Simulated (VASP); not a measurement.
A run of VASP 6.6.1:

File INCAR:

```
SYSTEM = In2Au
  PREC = Accurate
  ENCUT = 520
  EDIFF = 1E-6
  ISMEAR = -1
  SIGMA = 0.05
  LREAL = .FALSE.
  LASPH = .TRUE.
  NELM = 100
  ALGO = Normal
  ISIF = 2
  LWAVE = .FALSE.
  LCHARG = .FALSE.
  LMAXMIX = 4
  GGA = CA
  NBANDS = 26
```

KPOINTS

```
Automatic mesh
0
G
  7 7 7
  0 0 0
```

File POSCAR:

```
In2Au
1.0
    0.0000000000      3.2510000000      3.2510000000
    3.2510000000      0.0000000000      3.2510000000
    3.2510000000      3.2510000000      0.0000000000
Au In
1 2
Direct
    0.0000000000      0.0000000000      0.0000000000
    0.7500000000      0.7500000000      0.7500000000
    0.2500000000      0.2500000000      0.2500000000
```

Contents of KPOINTS_OPT:

```
path GXWKGLUWLK,UX
10
line-mode
reciprocal
 0.0000000000  0.0000000000  0.0000000000  G
 0.5000000000  0.0000000000  0.5000000000  X

 0.5000000000  0.0000000000  0.5000000000  X
 0.5000000000  0.2500000000  0.7500000000  W

 0.5000000000  0.2500000000  0.7500000000  W
 0.3750000000  0.3750000000  0.7500000000  K

 0.3750000000  0.3750000000  0.7500000000  K
 0.0000000000  0.0000000000  0.0000000000  G

 0.0000000000  0.0000000000  0.0000000000  G
 0.5000000000  0.5000000000  0.5000000000  L

 0.5000000000  0.5000000000  0.5000000000  L
 0.6250000000  0.2500000000  0.6250000000  U

 0.6250000000  0.2500000000  0.6250000000  U
 0.5000000000  0.2500000000  0.7500000000  W

 0.5000000000  0.2500000000  0.7500000000  W
 0.5000000000  0.5000000000  0.5000000000  L

 0.5000000000  0.5000000000  0.5000000000  L
 0.3750000000  0.3750000000  0.7500000000  K

 0.6250000000  0.2500000000  0.6250000000  U
 0.5000000000  0.0000000000  0.5000000000  X
```

Potentials or basis: VASP PAW LDA potentials, release 64 (Au, In_d).

The run is started by

```sh
$ cat potpaw_LDA.64/Au/POTCAR potpaw_LDA.64/In_d/POTCAR > POTCAR
$ mpirun -np 1 vasp_std > vasp.out
```

Hardware: 1 thread of AMD EPYC 9R45 96-Core Processor (Zen 5) (shared host).

Estimate the wall time of this run.

Run time: 80 s on 1 thread of AMD EPYC 9R45 96-Core Processor (Zen 5), on a shared host, peak memory 0.18 GiB. Counts: scf iterations 58, k points 20.
